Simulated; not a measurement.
# Levels of theory for LaCl3 (P6_3/m)

All numbers come from an electronic-structure code. The values are computed, non-magnetic, and not measurements.

Structure: LaCl3 (P6_3/m) from a database of computed structures, at its r2SCAN minimum. Space group P6_3/m (No. 176), hexagonal; a = 7.552 Å, c = 4.376 Å in the conventional setting, 27.02 Å³ an atom. La has 9 Cl at 2.96–2.98 Å; Cl has 3 La at 2.96–2.98 Å.

On this one geometry the levels give:
```json
{"level": "LDA", "k mesh": "6×6×6", "gap (eV)": "3.61", "kind": "indirect", "edges": "M → A", "least direct gap (eV)": "3.71"}
{"level": "PBE", "k mesh": "6×6×6", "gap (eV)": "3.73", "kind": "indirect", "edges": "M → A", "least direct gap (eV)": "3.82"}
{"level": "PBE+SOC", "k mesh": "6×6×6", "gap (eV)": "3.66", "kind": "indirect", "edges": "Γ → A", "least direct gap (eV)": "3.70"}
{"level": "r2SCAN", "k mesh": "6×6×6", "gap (eV)": "4.34", "kind": "indirect", "edges": "M → A", "least direct gap (eV)": "4.42"}
{"level": "HSE06", "k mesh": "3×3×4", "gap (eV)": "5.76", "kind": "indirect", "edges": "M → Γ", "least direct gap (eV)": "5.78"}
{"level": "DDH-PBE0", "k mesh": "3×3×4", "gap (eV)": "6.64", "kind": "indirect", "edges": "M → Γ", "least direct gap (eV)": "6.66"}
{"level": "PBE0", "k mesh": "3×3×4", "gap (eV)": "6.51", "kind": "indirect", "edges": "M → Γ", "least direct gap (eV)": "6.53"}
{"level": "Hartree-Fock", "k mesh": "3×3×4", "gap (eV)": "13.04", "kind": "indirect", "edges": "M → Γ", "least direct gap (eV)": "13.06"}
```
PBE: smearing of 0.02 eV; the others have fixed occupations.
Wave cutoffs: 420 eV, 500 eV (r2SCAN).

With HSE06 the valence top lies at M and the conduction bottom at Γ, 5.76 eV higher; the smallest vertical gap, at Γ, is 5.78 eV. Spin-orbit coupling changes the PBE gap by -0.07 eV, to 3.66 eV.

r2SCAN covers 30 % of the step from PBE to HSE06. Spin-orbit coupling moves the least or the direct gap by up to 0.12 eV, so it has to be included where a tenth of an eV counts. Direct and least gap lie within 0.04 eV at some levels, so the kind of gap isn't settled.

PBE (ground state on 6×6×6): The electronic dielectric tensor ε∞ is 3.65 along x and y, 4.01 along z. Born charges, averaged over directions: La +4.02, Cl -1.34 e.

On the PBEsol cell (a = 7.438 Å, c = 4.315 Å), with PBEsol: All optical modes at Γ are real, from 83 to 250 cm⁻¹ without the longitudinal term; this says nothing of other wave vectors. With the long-range field the highest mode reaches 252 cm⁻¹. The clamped-ion dielectric constant comes out as 3.80 along x and y, 4.16 along z. With the ions relaxed, ε⁰ is 8.3 along x and y, 11.0 along z. Born charges, averaged over directions: La +4.00, Cl -1.33 e.

Only the levels marked +SOC include spin-orbit coupling.

The meshes of the hybrids are coarse, so their gaps aren't converged to the digits shown.

Time and hardware: 13 timed runs behind this needed 5.2 s to 6.7 min of wall time each (median 32 s), on 2 threads of AMD EPYC 7R13 (Zen 3), plus one NVIDIA H100 GPU for 5 of the runs. For example: LDA single point (8 atoms), 7.1 s on 2 threads; r2SCAN single point (8 atoms), 15 s on 2 threads; PBE relaxation (8 atoms), 25 s on 2 threads; HSE06 single point (8 atoms), 32 s on one NVIDIA H100 GPU, with 2 threads; PBE0 single point (8 atoms), 47 s on one NVIDIA H100 GPU, with 2 threads; PBEsol phonon run, 6.7 min on 2 threads. Launch command of the longest: `dft run input.yaml --threads 2 --pin off --max-ram 20275MiB --backend cpu --events-out ev --progress --plain --runs-dir out`. The times give a sense of scale, and aren't a controlled comparison. The hosts were shared, and the program was a development build.
